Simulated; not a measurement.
## H in BePd

Level of theory: DFT r2SCAN, scalar-relativistic, plane waves, PAW.

Plane waves to 500 eV, a k mesh through Γ of 12×12×12 on the computed 2-atom cell and Gaussian smearing (0.10 eV); no spin polarisation for the host; each changed cell takes a mesh and smearing chosen by its own gap and starts from the host's moments or customary ones, or runs without spin. Cells and atoms are relaxed to the nearest stationary point that keeps the symmetry of their start (forces under 0.02 to 0.04 eV/Å, stress under 0.1 to 0.2 GPa); energies are at zero smearing, without zero-point or thermal terms.

Relaxed host (gap on the mesh 0 eV):

```xyz
2
Lattice="2.8130 0.0000 0.0000 0.0000 2.8130 0.0000 0.0000 0.0000 2.8130" Properties=species:S:1:pos:R:3 pbc="T T T"
Be    0.0000    0.0000    0.0000
Pd    1.4065    1.4065    1.4065
```

Cases: (1) 3 H in a 1×1×1 repeat of the cell, at (0.000 0.000 0.500), (0.500 0.000 0.000), (0.000 0.500 0.000) in fractions of that repeat, 1.41 Å from the nearest atom of the relaxed host; (2) 1 H in a 2×2×1 repeat of the cell, at (0.000 0.000 0.500) in fractions of that repeat, 1.41 Å from the nearest atom of the relaxed host.

Problem. Give the energy per H taken from half an H2 molecule (negative: uptake is favourable), the swelling and the final surroundings.

Solution.
```tsv
case	formula	energy per H (eV)	ΔV (%)	principal strains (%)	nearest host atoms of the first H	gap (eV)
1	BeH3Pd	1.21	+51.4	+14.8 +14.8 +14.8	2 (Be) from 1.62 Å	0
2	Be4HPd4	1.26	+4.7	+9.6 -2.3 -2.3	2 (Be) from 1.54 Å	0
```

Each ion keeps what symmetry its start has, so a lower place off a symmetric site can be missed, above all for H.

Relaxed structure of case 1, the lowest per ion:

```cif
data_structure
_symmetry_space_group_name_H-M 'Pm-3m'
_symmetry_Int_Tables_number 221
_cell_length_a 3.2303
_cell_length_b 3.2303
_cell_length_c 3.2303
_cell_angle_alpha 90.000
_cell_angle_beta 90.000
_cell_angle_gamma 90.000
_cell_volume 33.71
loop_
_atom_site_label
_atom_site_type_symbol
_atom_site_symmetry_multiplicity
_atom_site_Wyckoff_symbol
_atom_site_fract_x
_atom_site_fract_y
_atom_site_fract_z
_atom_site_occupancy
Be1 Be 1 a 0.00000 0.00000 0.00000 1
Pd1 Pd 1 b 0.50000 0.50000 0.50000 1
H1 H 3 d 0.00000 0.00000 0.50000 1
```

In BeH3Pd a bond of the host changes by more than 0.6 Å or the volume by a third: the framework has rearranged or swollen or shrunk strongly, and the figure may no longer describe a topotactic step.

Cost: 3 runs of about 3 core-minutes in all, on Arm Neoverse V2 (shared hosts).